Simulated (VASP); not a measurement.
# CsH (Pm-3m) in VASP: notebook

The runs below take CsH through single point, with PBE.

Everything below comes from runs of VASP 6.6.1. Logs are shortened: lines on timing, memory, paths and dates and some standing lists are left out, and cuts for length are marked.

**1. The crystal as given**

The structure is cubic, space group Pm-3m (No. 221). The conventional cell has a = 3.818 Å, b = 3.818 Å, c = 3.818 Å, α = 90.00°, β = 90.00°, γ = 90.00°. Around Cs (site symmetry m-3m) lie 8 H at 3.31 Å. H (site symmetry m-3m) is surrounded by 8 Cs at 3.31 Å.

The cell comes from a database or a generator and needn't be the stable form of this composition.

**2. Single point, PBE**

File INCAR:

```
SYSTEM = CsH
PREC = Accurate
ENCUT = 520
EDIFF = 1E-6
ISMEAR = 0
SIGMA = 0.1
LREAL = .False.
LASPH = .True.
NELM = 60
ALGO = Normal
ISIF = 2
LWAVE = .False.
LCHARG = .False.
GGA = PE
```

File KPOINTS:

```
Automatic mesh
0
Gamma
  7 7 7
  0 0 0
```

File POSCAR:

```
CsH
1.0
    3.8184085400      0.0000000000      0.0000000000
    0.0000000000      3.8184085400      0.0000000000
    0.0000000000      0.0000000000      3.8184085400
Cs H
1 1
Cartesian
    0.0000000000      0.0000000000      0.0000000000
    1.9092042700      1.9092042700      1.9092042700
```

Potentials or basis: VASP PAW PBE potentials, release 54 (Cs_sv, H).

The run is started by

```
> cat potpaw_PBE.54/Cs_sv/POTCAR potpaw_PBE.54/H/POTCAR > POTCAR
> mpirun -np 1 vasp_std > vasp.out
```

OUTCAR:

```text
SYSTEM = CsH
   PREC = Accurate
   ENCUT = 520
   EDIFF = 1E-6
   ISMEAR = 0
   LREAL = .False.
   LASPH = .True.
   NELM = 60
   ISIF = 2
   GGA = PE

 ion  position               nearest neighbor table
   1  0.000  0.000  0.000-
   2  0.500  0.500  0.500-

  LATTYP: Found a simple cubic cell.
 ALAT       =     3.8184085400

  Lattice vectors:

 A1 = (   3.8184085400,   0.0000000000,   0.0000000000)
 A2 = (   0.0000000000,   3.8184085400,   0.0000000000)
 A3 = (   0.0000000000,   0.0000000000,   3.8184085400)

Analysis of symmetry for initial positions (statically):
=====================================================================
 Subroutine PRICEL returns:
 Original cell was already a primitive cell.

 Routine SETGRP: Setting up the symmetry group for a
 simple cubic supercell.

 Subroutine GETGRP returns: Found 48 space group operations
 (whereof 48 operations were pure point group operations)
 out of a pool of 48 trial point group operations.

The static configuration has the point symmetry O_h .

Analysis of symmetry for dynamics (positions and initial velocities):
=====================================================================
 Subroutine PRICEL returns:
 Original cell was already a primitive cell.

 Routine SETGRP: Setting up the symmetry group for a
 simple cubic supercell.

 Subroutine GETGRP returns: Found 48 space group operations
 (whereof 48 operations were pure point group operations)
 out of a pool of 48 trial point group operations.

The dynamic configuration has the point symmetry O_h .

 Subroutine INISYM returns: Found 48 space group operations
 (whereof 48 operations are pure point group operations),
 and found     1 'primitive' translations

----------------------------------------------------------------------------------------

                                     Primitive cell

  volume of cell :      55.6733

  direct lattice vectors                    reciprocal lattice vectors
     3.818408540  0.000000000  0.000000000     0.261889211  0.000000000  0.000000000
     0.000000000  3.818408540  0.000000000     0.000000000  0.261889211  0.000000000
     0.000000000  0.000000000  3.818408540     0.000000000  0.000000000  0.261889211

  length of vectors
[... 78 lines left out ...]
   LREAL  =      F    real-space projection
   EDIFFG = 0.1E-04   stopping-criterion for IOM
   NSW    =      0    number of steps for IOM
   IBRION =     -1    ionic relax: 0-MD 1-quasi-New 2-CG
   NFREE  =      0    steps in history (QN), initial steepest desc. (CG)
   ISIF   =      2    stress and relaxation
   ISYM   =      2    0-nonsym 1-usesym 2-fastsym
   POTIM  = 0.5000    time-step for ionic-motion
   TEBEG  =    0.0;   TEEND  =   0.0 temperature during run
   PSTRESS=    0.0 pullay stress
   NELECT =      10.0000    total number of electrons
   NUPDOWN=      -1.0000    fix difference up-down
   EMIN   =  10.00;   EMAX   =-10.00  energy-range for DOS
   EFERMI =   0.00;   METHOD = LEGACY
   ISMEAR =     0;   SIGMA  =   0.10  broadening in eV -4-tet -1-fermi 0-gaus
   EFERMI_NEDOS =   21; number of points for ismear=-14 and -15
   IALGO  =     38    algorithm
   IMIX   =      4    mixing-type and parameters
     AMIX     =   0.40;   BMIX     =  1.00
     AMIX_MAG =   1.60;   BMIX_MAG =  1.00
  volume/ion in A,a.u.               =      27.84       187.85
  Fermi-wavevector in a.u.,A,eV,Ry     =   0.923689  1.745519 11.608509  0.853201
  Thomas-Fermi vector in A             =   2.049353
   LORBIT       =      0    0 simple, 1 ext, 2 COOP (PROOUT), +10 PAW based schemes
   GGA     = PE    functional components
   LHFCALC =     F    Hartree Fock is set to
   AEXX    =    0.0000 exact exchange contribution
   IVDW    =     0    specifies the selected vdW correction
   LEPSILON=     F    determine dielectric tensor
   LRPA    =     F    only Hartree local field effects (RPA)
 non-spin polarized calculation
 Gauss-broadening in eV      SIGMA  =   0.10
  energy-cutoff  :      520.00
  volume of cell :       55.67
 maximum number of plane-waves:      1511
   NGX = 15   NGY = 15   NGZ = 15

 number of electron      10.0000000 magnetization

 Free energy of the ion-electron system (eV)
  ---------------------------------------------------
  ext. energy  EPLUGINS =         0.00000000
  ---------------------------------------------------
  free energy    TOTEN  =        -4.44716592 eV

  energy without entropy =       -4.44716592  energy(sigma->0) =       -4.44716592

 E-fermi :   1.1247     XC(G=0):  -7.7804

 val. band max:        0.6110872248   @ k =   0.4286   0.4286   0.4286
 cond. band min:       3.6587479385   @ k =   0.4286   0.0000   0.0000
 fundamental gap:      3.0476607137
 Fermi energy:         1.1247434722

 k-point     1 :       0.0000    0.0000    0.0000
  band No.  band energies     occupation
      1     -20.9724      2.00000
      2      -7.0491      2.00000
      3      -7.0491      2.00000
      4      -7.0491      2.00000
      5      -1.1134      2.00000
      6       4.2134      0.00000
      7       4.2134      0.00000
      8       8.0080      0.00000
      9      10.2522      0.00000
[... 217 lines left out ...]
 k-point    20 :       0.4286    0.4286    0.4286
  band No.  band energies     occupation
      1     -20.5499      2.00000
      2      -7.9963      2.00000
      3      -7.9824      2.00000
      4      -7.9824      2.00000
      5       0.6111      2.00000
      6       3.7817      0.00000
      7       3.7817      0.00000
      8       4.2783      0.00000
      9      10.8473      0.00000

------------------------ aborting loop because EDIFF is reached ----------------------------------------

  FORCE on cell =-STRESS in cart. coord.  units (eV):
  Direction    XX          YY          ZZ          XY          YZ          ZX
  --------------------------------------------------------------------------------------
  -------------------------------------------------------------------------------------
  Total        0.1397385      0.1397385      0.1397385      0.0000000      0.0000000     -0.0000000
  in kB        4.0214190      4.0214190      4.0214190      0.0000000      0.0000000     -0.0000000
  external PRESSURE =       4.0214190 kB  Pullay stress =       0.0000000 kB

 VOLUME and BASIS-vectors are now :
 -----------------------------------------------------------------------------
  energy-cutoff  :      520.00
  volume of cell :       55.67
      direct lattice vectors                 reciprocal lattice vectors
     3.818408540  0.000000000  0.000000000     0.261889211  0.000000000  0.000000000
     0.000000000  3.818408540  0.000000000     0.000000000  0.261889211  0.000000000
     0.000000000  0.000000000  3.818408540     0.000000000  0.000000000  0.261889211

 POSITION                                       TOTAL-FORCE (eV/Angst)
 -----------------------------------------------------------------------------------
      0.00000      0.00000      0.00000         0.000000      0.000000      0.000000
      1.90920      1.90920      1.90920         0.000000      0.000000      0.000000
 -----------------------------------------------------------------------------------
    total drift:                                0.000000      0.000000      0.000000

  FREE ENERGIE OF THE ION-ELECTRON SYSTEM (eV)
  ---------------------------------------------------
  free  energy   TOTEN  =        -4.4471659235 eV

  energy  without entropy=       -4.4471659235  energy(sigma->0) =       -4.44716592
```

stdout:

```text
POSCAR found type information on POSCAR CsH
 POSCAR found :  2 types and       2 ions
 scaLAPACK will be used
 LDA part: xc-table for (Slater+PW92), standard interpolation
 POSCAR, INCAR and KPOINTS ok, starting setup
 FFT: planning ... GRIDC
 FFT: planning ... GRID_SOFT
 FFT: planning ... GRID
 WAVECAR not read
 entering main loop
```

Run time: 4 s. Hardware: 1 thread of Intel Xeon 6975P-C (Granite Rapids), shared host; peak memory 0.15 GiB.

Results:

```
Free energy            : -4.4472 eV
Pressure               : 0.4 GPa
Band gap on the k mesh : 3.05 eV, indirect (least direct gap 3.17 eV)
```

Caveat: spin-orbit coupling is left out, which moves the levels of the heavy elements; an odd mesh through Γ misses points on the zone boundary, where band edges often lie.

**3. Single point, PBE**

File run.py:

```python
from ase import Atoms
from ase.calculators.vasp import Vasp
from ase.dft.bandgap import bandgap

atoms = Atoms(
    ['Cs', 'H'],
    cell=[[3.81840854, 0.0, 0.0], [0.0, 3.81840854, 0.0], [0.0, 0.0, 3.81840854]],
    scaled_positions=[[0.0, 0.0, 0.0], [0.5, 0.5, 0.5]],
    pbc=True,
)
calc = Vasp(
    directory='calc',
    xc='pbe',
    pp='PBE',
    setups='recommended',
    pp_version='54',
    prec='Accurate',
    encut=520,
    ediff=1e-06,
    ismear=0,
    sigma=0.1,
    lreal=False,
    lasph=True,
    nelm=60,
    algo='Fast',
    isif=2,
    lwave=False,
    lcharg=False,
    kpts=[7, 7, 7],
    gamma=True,
)
atoms.calc = calc

print('energy (eV):', atoms.get_potential_energy())
print('free energy (eV):', atoms.get_potential_energy(force_consistent=True))
print('forces (eV/A):')
print(atoms.get_forces())
print('stress (eV/A^3, Voigt):', atoms.get_stress())
print('Fermi level (eV):', calc.get_fermi_level())
gap, top, bottom = bandgap(calc)
print('band gap (eV):', gap, 'from (spin, k, band)', top, 'to', bottom)
```

Potentials or basis: VASP PAW PBE potentials, release 54 (Cs_sv, H).

The run is started by

```
> python run.py
```

Wall time 6.3 s (1 thread of Intel Xeon 6975P-C (Granite Rapids), shared host); peak memory 0.15 GiB.

It converged, with:

```
Free energy            : -4.4472 eV
Pressure               : 0.4 GPa
Band gap on the k mesh : 3.05 eV, indirect (least direct gap 3.17 eV)
```

Levels at points of the mesh, in eV from the valence-band top:
| k point | band 1 | band 2 | band 3 | band 4 | band 5 | band 6 | band 7 | band 8 | band 9 |
| --- | --- | --- | --- | --- | --- | --- | --- | --- | --- |
| (0.00, 0.00, 0.00) | -21.59 | -7.66 | -7.66 | -7.66 | -1.72 | 3.60 | 3.60 | 7.40 | 9.64 |

Caveat: spin-orbit coupling is left out, which moves the levels of the heavy elements; an odd mesh through Γ misses points on the zone boundary, where band edges often lie.

**4. For comparison**

An earlier run on the cell as given: functional PBE; potentials or basis VASP PAW PBE potentials, release 64 (Cs_sv, H); cutoff 520 eV; k mesh 7 × 7 × 7; occupations fermi-dirac, width 0.05 eV; no spin polarisation.

* Pressure: 0.4 GPa
* Band gap on the k mesh: 3.05 eV, indirect (least direct gap 3.17 eV)
